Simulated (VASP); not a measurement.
Wanted: the native input for a VASP 6.6.1 run.

| Item | Value |
| --- | --- |
| Task | relaxation of the atoms |
| Functional | PBE |
| Dispersion | dDsC |
| Potentials or basis | VASP PAW PBE potentials, release 64 (Pt, Au) |
| Cutoff | 520 eV |
| k mesh | 11 × 11 × 1 |
| Occupations | gaussian, width 0.05 eV |
| Spin | no spin polarisation |
| Dipole correction | yes |
| Atoms held fixed (from 0) | [0, 3, 1] |
| Further INCAR settings | ALGO = Normal; EDIFF = 1e-07; IBRION = 2; EDIFFG = -0.01; NSW = 60 |

The structure of PtAu lies in POSCAR:

```
PtAu
1.0
    2.8192956260      0.0000000000      0.0000000000
   -1.4096478130      2.4415816329      0.0000000000
    0.0000000000      0.0000000000     26.8835143118
Pt Au
3 3
Selective dynamics
Direct
    0.3333333333      0.6666666667      0.2789813829  F F F
    0.0000000000      0.0000000000      0.4557962766  F F F
    0.6666666667      0.3333333333      0.6326111703  T T T
    0.6666666667      0.3333333333      0.3673888297  F F F
    0.3333333333      0.6666666667      0.5442037234  T T T
    0.0000000000      0.0000000000      0.7210186171  T T T
```

The cell isn't the ideal one: the (0 0 1) slab of PtAu, cut from the database cell, not relaxed.

One way to write it, as run:

INCAR

```
PREC     = Accurate       # precision mode
ENCUT    = 520            # plane-wave cutoff, eV
EDIFF    = 1E-7           # SCF threshold, eV
ISMEAR   = 0              # smearing method
SIGMA    = 0.05           # smearing width, eV
LREAL    = False          # projectors in reciprocal space
LASPH    = True           # aspherical terms in the spheres
NELM     = 60             # most SCF steps
ALGO     = Normal         # electronic algorithm
ISIF     = 2              # what is computed and relaxed
LWAVE    = False          # write WAVECAR
LCHARG   = False          # write CHGCAR
LDIPOL   = True         
IDIPOL   = 3            
DIPOL    = 0.5 0.5 0.500
GGA      = PE             # functional
IVDW     = 4              # dispersion correction
IBRION   = 2              # ionic algorithm
NSW      = 60             # ionic steps
EDIFFG   = -0.01          # ionic threshold
```

KPOINTS

```
regular mesh
0
Gamma
  11 11 1
```

Potentials or basis: VASP PAW PBE potentials, release 64 (Pt, Au).

The run is started by

```sh
$ cat potpaw_PBE.64/Pt/POTCAR potpaw_PBE.64/Au/POTCAR > POTCAR
$ mpirun -np 1 vasp_std > vasp.out
```

It gave:

```json
{"Energy gained by relaxing": "0.4 meV/atom", "Ionic steps": "12", "Band gap on the k mesh": "none (metal or under the smearing width)", "Hirshfeld charges": "Pt -0.05, -0.06; Au +0.07, +0.02 e", "Dispersion energy per atom": "-0.344 eV"}
```

Wall time 38 min on 1 thread of AMD EPYC 7R13 Processor (Zen 3), on a shared host, peak memory 0.38 GiB.
